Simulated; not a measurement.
## Turning moments in Ni

The cell (4 atoms) is Ni as an experimental structure (space group Fm-3m, four primitive cells). Source: COD entry 9012974; it may be a high-temperature, high-pressure or metastable form.

```xyz
4
Lattice="3.5335 0.0000 0.0000 0.0000 3.5335 0.0000 0.0000 0.0000 3.5335" Properties=species:S:1:pos:R:3 pbc="T T T"
Ni    0.0000    0.0000    0.0000
Ni    0.0000    1.7668    1.7668
Ni    1.7668    0.0000    1.7668
Ni    1.7668    1.7668    0.0000
```

Atoms are numbered from 1 in the order listed.

Method: development build ahead of 0.2.0, DFT, PBE, PAW, plane waves, scalar-relativistic.

* Plane-wave cutoff: 420 eV
* k-point mesh: 5×5×5 (Γ-centred)
* Occupations: Fermi–Dirac smearing, 0.05 eV

Site moments are integrals over atomic spheres and don't add up to the total.

The mesh is too coarse to rank close states of a metal with certainty: differences of some tens of meV/atom may change, at times in sign.

Spins are non-collinear (locally collinear form of the functional); moments are vectors (x, y, z) in μB. Without spin–orbit coupling a common rotation of all moments costs nothing, so only their relative directions matter.

With 10 runs in all, an end need not be the lowest state of the cell.

Command:
```sh
dft run input.yaml --threads 4 --pin off --max-ram 9216MiB --backend cpu --events-out ev --progress --plain --runs-dir out
```

Machine: 4 threads of Arm Neoverse V1, with other jobs on the host.

A converged run took 7 to 310 s.

```tsv
starting vectors	settings	outcome	final moments	F − F(lowest) (meV/atom)
Ni1 (0.00, 0.00, 2.00), Ni2 (0.00, 0.00, 2.00), Ni3 (0.00, 0.00, 2.00), Ni4 (0.00, 0.00, 2.00)	parallel moments along z	converged in 16 iterations	Ni1 (0.00, 0.00, 0.75), Ni2 (0.00, 0.00, 0.75), Ni3 (0.00, 0.00, 0.75), Ni4 (0.00, 0.00, 0.75) μB (all parallel), no gap	0.0
Ni1 (0.00, 0.00, 2.00), Ni2 (0.00, 0.00, 2.00), Ni3 (0.00, 0.00, -2.00), Ni4 (0.00, 0.00, -2.00)	opposed moments ++-- along z	converged in 23 iterations	no moments	58.0
Ni1 (1.16, 1.16, 1.16), Ni2 (1.16, -1.16, -1.16), Ni3 (-1.16, 1.16, -1.16), Ni4 (-1.16, -1.16, 1.16)	four moments along the body diagonals	converged in 20 iterations	no moments	58.0
Ni1 (1.35, 0.09, -1.47), Ni2 (0.65, 0.59, -1.80), Ni3 (-0.12, -1.75, -0.96), Ni4 (1.40, -1.36, -0.46)	moments in random directions	not converged after 150 iterations	-	-
Ni1 (0.68, 0.00, 1.88), Ni2 (0.68, 0.00, 1.88), Ni3 (0.68, 0.00, -1.88), Ni4 (0.68, 0.00, -1.88)	moments ++-- canted by 20 degrees	converged in 28 iterations	Ni1 (0.75, 0.00, 0.00), Ni2 (0.75, 0.00, 0.00), Ni3 (0.75, 0.00, 0.00), Ni4 (0.75, 0.00, 0.00) μB (all parallel), no gap	0.7
Ni1 (0.87, 1.73, -0.49), Ni2 (-0.01, 1.30, 1.52), Ni3 (0.83, -1.76, -0.45), Ni4 (0.05, 1.20, -1.60)	moments in random directions	converged in 124 iterations	Ni1 (0.49, 0.52, -0.23), Ni2 (0.49, 0.52, -0.23), Ni3 (0.49, 0.52, -0.23), Ni4 (0.49, 0.52, -0.23) μB (all parallel), no gap	0.7
Ni1 (0.00, 0.00, 2.00), Ni2 (0.00, 0.00, -2.00), Ni3 (0.00, 0.00, -2.00), Ni4 (0.00, 0.00, 2.00)	opposed moments +--+ along z	converged in 23 iterations	no moments	58.0
Ni1 (0.00, 0.00, 2.00), Ni2 (0.00, 0.00, 2.00), Ni3 (0.00, 0.00, 2.00), Ni4 (0.00, 0.00, -2.00)	opposed moments +++- along z	converged in 21 iterations	Ni1 (0.00, 0.00, 0.75), Ni2 (0.00, 0.00, 0.75), Ni3 (0.00, 0.00, 0.75), Ni4 (0.00, 0.00, 0.75) μB (all parallel), no gap	0.0
Ni1 (0.52, 0.00, 1.93), Ni2 (-0.52, 0.00, 1.93), Ni3 (0.52, 0.00, 1.93), Ni4 (-0.52, 0.00, 1.93)	parallel moments fanned out by 15 degrees	converged in 79 iterations	Ni1 (0.00, 0.00, 0.75), Ni2 (0.00, 0.00, 0.75), Ni3 (0.00, 0.00, 0.75), Ni4 (0.00, 0.00, 0.75) μB (all parallel), no gap	0.7
Ni1 (1.81, 0.69, -0.50), Ni2 (0.43, 1.93, 0.31), Ni3 (-0.54, 1.30, -1.42), Ni4 (-1.09, 1.67, -0.08)	moments in random directions, preconditioner LDOS	converged in 91 iterations	Ni1 (0.09, 0.71, -0.22), Ni2 (0.09, 0.71, -0.22), Ni3 (0.09, 0.71, -0.22), Ni4 (0.09, 0.71, -0.22) μB (all parallel), no gap	0.7
```

The ends span 58.0 meV/atom.
